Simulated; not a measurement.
# ZnF2: Gd on a Zn site

Level of theory: PBE, collinear spin, scalar-relativistic; plane waves to 420 eV (PAW set soft_2), k-mesh 2×2×2.

The relaxed host crystal (Kohn–Sham gap 3.52 eV over the whole zone):

```cif
data_structure
_symmetry_space_group_name_H-M 'P 1'
_symmetry_Int_Tables_number 1
_cell_length_a 4.7999
_cell_length_b 4.7999
_cell_length_c 3.1755
_cell_angle_alpha 90.000
_cell_angle_beta 90.000
_cell_angle_gamma 90.000
_cell_volume 73.16
loop_
_atom_site_label
_atom_site_type_symbol
_atom_site_fract_x
_atom_site_fract_y
_atom_site_fract_z
_atom_site_occupancy
Zn1 Zn 0.50000 0.50000 0.50000 1
Zn2 Zn 0.00000 0.00000 0.00000 1
F1 F 0.69562 0.69562 0.00000 1
F2 F 0.80438 0.19562 0.50000 1
F3 F 0.30438 0.30438 0.00000 1
F4 F 0.19562 0.80438 0.50000 1
```

Supercell of 24 atoms, rows of the matrix [[1,1,0],[-1,1,0],[0,-1,2]] times the cell vectors; Gd on a Zn site at (0.500, 0.500, 0.500) in fractions of the cell above. Atoms are relaxed at the host's cell, from a start shaken by 0.03 Å near the defect; charged cells sit in a uniform background. The cell loses 1 of its 8 Zn, so this is a heavily doped crystal.

Nearest atoms to the Gd atom: in the perfect crystal F 2.07 Å, F 2.07 Å, F 2.07 Å, F 2.07 Å, F 2.07 Å, F 2.07 Å; charge +1: F 2.18 Å, F 2.19 Å, F 2.19 Å, F 2.21 Å, F 2.33 Å, F 2.33 Å; charge 0: F 2.17 Å, F 2.18 Å, F 2.24 Å, F 2.24 Å, F 2.24 Å, F 2.24 Å.

```
charge  moment of the cell (μB)  moment on Gd (μB)  4f electrons on Gd  gap of the cell on the mesh (eV)                                carriers
    +1                     7.00               6.77                 7.1                              3.72                       none in the bands
     0                     6.52               6.51                 7.3                              0.00  in a band of the host or near its edge
```

On this mesh the host's own supercell has a gap of 3.52 eV.

Q: What do these numbers say about the valence and the carriers?

A: The moment on Gd matches Gd3+ (4f7) at charge +1. At charge 0 the 4f count on Gd is 0.2 higher than at +1: part of the added electron fills a 4f level at the band edge, which lies too low without a U, and no level is taken from that state.

No formation energy is given, since the neutral cell holds a carrier in a band.

Relaxed cell at charge +1:

```
ZnF2 Gd_Zn charge 1
1.0
     4.7999    4.7999    0.0000
    -4.7999    4.7999    0.0000
     0.0000   -4.7999    6.3510
Gd Zn F
1 7 16
Direct
  0.5554 0.1128 0.2509
  0.8963 0.3848 0.7712
  0.1424 0.6286 0.2509
  0.3759 0.8644 0.7306
  0.9751 0.0026 0.9932
  0.2328 0.2602 0.5086
  0.5118 0.4866 0.9916
  0.7711 0.7458 0.5101
  0.6852 0.9920 0.0034
  0.9327 0.2395 0.4984
  0.2123 0.4916 0.0060
  0.4572 0.7365 0.4958
  0.6321 0.8004 0.2509
  0.8517 0.0711 0.7437
  0.1419 0.3147 0.2509
  0.3588 0.5782 0.7580
  0.2564 0.9963 0.9471
  0.5601 0.3001 0.5546
  0.8221 0.5155 0.0153
  0.0576 0.7510 0.4865
  0.6379 0.4284 0.2508
  0.8825 0.6802 0.7564
  0.1887 0.9438 0.2509
  0.3769 0.1747 0.7454
```

Caveats: open f or d shells may hold a state above the lowest; at charge +1: Gd without a U keeps its half-filled shell, but its 4f levels lie too near the Fermi level; at charge 0: part of an electron has entered Gd's empty 4f levels, which lie too low without a U; semilocal functionals make gaps too small, which shifts levels too; small supercell, so energies and levels can be off by tenths of an eV; one random start near the defect, so other minima are possible.

Run times: 6 of the runs behind this needed 1.7 to 75 s of wall time each (median 20 s), on 8 threads of Arm Neoverse V1. Of these: PBE single point (24 atoms), 1.7 s; PBE cell relaxation (6 atoms), 12 s; PBE phonon run, 27 s; PBE relaxation (2 runs, 24 atoms), 62 to 75 s each. Launch command: `dft run input.yaml --threads 8 --pin off --max-ram 14336MiB --backend cpu --events-out ev --progress --plain --runs-dir out`. Each time covers all that its run computed. The machines were shared, so the times are rough. The program was a development build.
